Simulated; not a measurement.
# Relaxation of Ga₂Pt

Theory: DFT PBE, scalar-relativistic, plane waves, PAW. Settings: 420 eV cutoff, 12×12×12 k-mesh, Gaussian smearing of 0.10 eV, no spin polarisation.

What was changed in In2Pt: In → Ga on all its sites, cell and atoms relaxed.

Spin–orbit coupling is left out, which can shift energies with elements as heavy as these.

Input:

```yaml
crystal:
  lattice:
    - [0.0, 3.0272944473, 3.0272944473]
    - [3.0272944473, 0.0, 3.0272944473]
    - [3.0272944473, 3.0272944473, 0.0]
  atoms:
    - { symbol: Ga, position: [0.25, 0.25, 0.25] }
    - { symbol: Ga, position: [0.75, 0.75, 0.75] }
    - { symbol: Pt, position: [0.0, 0.0, 0.0] }
basis:
  ecutwfc: 420
kpoints:
  mp_grid: { grid: [12, 12, 12] }
hamiltonian:
  xc: pbe
scf:
  occupations: { method: gaussian, width: 0.1 }
output:
  forces: true
  stress: true
  eigenvalues: true
relax:
  adjacent_minimum: "off"
  f_tol: 0.01
  max_steps: 60
  cell: { stress_tol: 0.1 }
```

F is the free energy. Steps run on the plane waves of an earlier cell, but the last one, and at times one on the way, on a freshly chosen basis, so a repeated geometry can differ a little in energy.

Steps:

```json
{"step": "1", "F − F(1) (eV)": "0.0000", "largest force component (eV/Å)": "0.000", "V (Å³/atom)": "18.496", "P (GPa)": "-2.35"}
{"step": "2", "F − F(1) (eV)": "-0.0094", "largest force component (eV/Å)": "0.000", "V (Å³/atom)": "17.942", "P (GPa)": "0.80"}
{"step": "3", "F − F(1) (eV)": "-0.0102", "largest force component (eV/Å)": "0.000", "V (Å³/atom)": "18.079", "P (GPa)": "-0.06"}
{"step": "4", "F − F(1) (eV)": "-0.0096", "largest force component (eV/Å)": "0.000", "V (Å³/atom)": "18.079", "P (GPa)": "-0.05"}
```

Relaxed structure:

```xyz
3
Lattice="0.0000 3.0044 3.0044 3.0044 0.0000 3.0044 3.0044 3.0044 0.0000" Properties=species:S:1:pos:R:3 pbc="T T T"
Ga    1.5022    1.5022    1.5022
Ga    4.5066    4.5066    4.5066
Pt    0.0000    0.0000    0.0000
```

It takes space group Fm-3m (No. 225, cubic). The conventional cell has a = 6.009 Å, b = 6.009 Å, c = 6.009 Å, α = 90.00°, β = 90.00°, γ = 90.00°. Ga (site symmetry -43m) has 4 Pt at 2.60 Å as nearest neighbours. Around Pt (site symmetry m-3m) lie 8 Ga at 2.60 Å.

The run converged. The run took roughly 18 core-seconds.